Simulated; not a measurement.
Set up this calculation, as the native input.

| Quantity | Value |
| --- | --- |
| Task | single point |
| Functional | HSE06 form with a typed share of exact exchange |
| Potentials or basis | built-in PAW |
| Cutoff | 420 eV (not typed: the program's choice for these potentials) |
| k mesh | 5 × 5 × 5 |
| Occupations | fermi-dirac, width 0.05 eV |
| Spin | no spin polarisation |
| Screening (1/Å) | 0.3 |
| Share of exact exchange | 0.25 |

Crystal: LuN.

```
Lu N
1.0
     0.00000    2.38300    2.38300
     2.38300    0.00000    2.38300
     2.38300    2.38300    0.00000
Lu N
1 1
Direct
  0.00000 0.00000 0.00000
  0.50000 0.50000 0.50000
```

One way to write it, as run:

input

```
crystal:
  lattice:
    - [0.0, 2.383, 2.383]
    - [2.383, 0.0, 2.383]
    - [2.383, 2.383, 0.0]
  atoms:
    - { symbol: Lu, position: [0.0, 0.0, 0.0] }
    - { symbol: "N", position: [0.5, 0.5, 0.5] }
hamiltonian:
  xc: { exchange: pbe, correlation: pbe, exx: { coeff: 0.25, omega: 0.3 } }
  pseudopotentials: { kind: paw }
kpoints:
  mp_grid: { grid: [5, 5, 5] }
scf:
  occupations: { method: fermi_dirac, width: 0.05 }
output:
  forces: true
  stress: true
  eigenvalues: true
```

It gave:

```json
{
  "Pressure": "-0.6 GPa",
  "Band gap on the k mesh": "0.96 eV, indirect (least direct gap 1.73 eV)"
}
```

Caveat: the k mesh is coarse (spacing up to 0.46 Å⁻¹), so the values aren't converged, least of all with exact exchange; odd divisions of the mesh miss points on the zone boundary, where band edges often lie, so the gap on the mesh can be too wide; the pressure holds a Pulay correction of +0.3 GPa for the finite cutoff; spin-orbit coupling is left out, which moves the levels of the heavy elements; the PAW data sets come from PBE, with cores solved anew for the run's functional, which leaves a small shift of forces and pressure; the thresholds are loose for stress.

Wall time 22 s on 1 × NVIDIA H100 80GB HBM3 with 2 threads of AMD EPYC 7R13 Processor (Zen 3) (shared host), peak memory 1.6 GiB.
